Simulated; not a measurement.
What strain does to CdBr2 (R-3m)

CdBr2 (R-3m) from a database of computed structures, relaxed with r2SCAN+rVV10 in a PAW code. The symmetry is R-3m (No. 166, trigonal); conventional cell a = 3.980 Å, c = 37.645 Å, 28.69 Å³ an atom. Cd is surrounded by 6 Br at 2.78 Å; Br is surrounded by 3 Cd at 2.78 Å.

The axes x, y and z are those of this cell:
```xyz
6
Lattice="1.9900 1.1489 12.5482 -1.9900 1.1489 12.5482 0.0000 -2.2978 12.5482" Properties=species:S:1:pos:R:3 pbc="T T T"
Cd    0.0000    0.0000    0.0000
Cd    0.0000    0.0000   18.8223
Br    0.0000    0.0000    7.8410
Br    0.0000    0.0000   29.8036
Br    0.0000    0.0000   23.5293
Br    0.0000    0.0000   14.1152
```

Unstrained: PBE gives an indirect gap of 2.862 eV, from k = (0.083, 0.172, 0.172) to Γ; the least direct gap is 2.863 eV at Γ. Least and direct gap differ so little that the kind isn't settled. r2SCAN gives an indirect gap of 3.498 eV, from k = (0.083, 0.172, 0.172) to Γ; the least direct gap is 3.501 eV at Γ. Least and direct gap differ so little that the kind isn't settled. With HSE06 the valence top lies at k = (0.083, 0.172, 0.172) and the conduction bottom at Γ, 4.065 eV higher; the smallest vertical gap, at Γ, is 4.070 eV. Least and direct gap differ so little that the kind isn't settled. Meshes: PBE 8×8×8, r2SCAN 8×8×8, HSE06 4×4×4. Strains are changes of length per length, and xy shears are angles. After each strain the atoms were relaxed again with r2SCAN+rVV10 in this cell and within any symmetry left, so distortions that break it or need a larger cell weren't tested; points keep the names that they have in the unstrained zone. Calculated for a static, non-magnetic cell.

Changes of the least gap in eV (an overlap counts as a negative gap):
```tsv
strain	volume change (%)	space group	PBE	r2SCAN	HSE06
biaxial -5.01 % in x and y, z held	-9.8	R-3m	-0.015	+0.014	-0.001
xy shear, engineering strain (angle) -3.73 %	0.0	P-1	-0.056	-0.060	–
isotropic +2.02 % on every length	+6.2	R-3m	-0.022	-0.046	-0.028
```

Biaxial -5.01 % in x and y, z held. HSE06: the gap goes from 4.065 to 4.064 eV (-0.001 eV); least and direct gap lie within 0.04 eV, so its kind isn't settled. Stress change with PBE, compression positive: xx +4.71, yy +4.71, zz +2.06 GPa.

Xy shear, engineering strain (angle) -3.73 %. r2SCAN: the gap goes from 3.498 to 3.438 eV (-0.060 eV); the edges go from (0.083, 0.172, 0.172) → Γ to (0.260, 0.104, 0.260) → Γ. Stress change with PBE, compression positive: xx +0.01, yy +0.06, zz +0.01, xy +0.57, xz -0.06 GPa.

Isotropic +2.02 % on every length. HSE06: the gap goes from 4.065 to 4.037 eV (-0.028 eV); the edges go from (0.083, 0.172, 0.172) → Γ to Γ–S₀ (0.43) → Γ. Stress change with PBE, compression positive: xx -1.55, yy -1.55, zz -0.84 GPa.

The runs are scalar-relativistic, without spin-orbit coupling.

Where an edge lies off the special points, it is a point of the mesh or the k point where a search put PBE's edge or least direct gap, reused for the other functionals, whose own edges may lie a little apart.

Coordinates of k points refer to the reciprocal vectors of the primitive cell of the runs.

Wall times with 6 atoms in the input: PBE single point (4 runs), 7.9 to 27 s each; r2SCAN single point (4 runs), 19 to 61 s each; HSE06 single point (3 runs), 2.4 to 2.6 min each. They ran on 4 threads of Arm Neoverse V1. Launch command: `dft run input.yaml --threads 4 --pin off --max-ram 4608MiB --backend cpu --events-out ev --progress --plain --runs-dir out`. Each time covers all that its run computed. The hosts were shared with other jobs. The program was a development build.
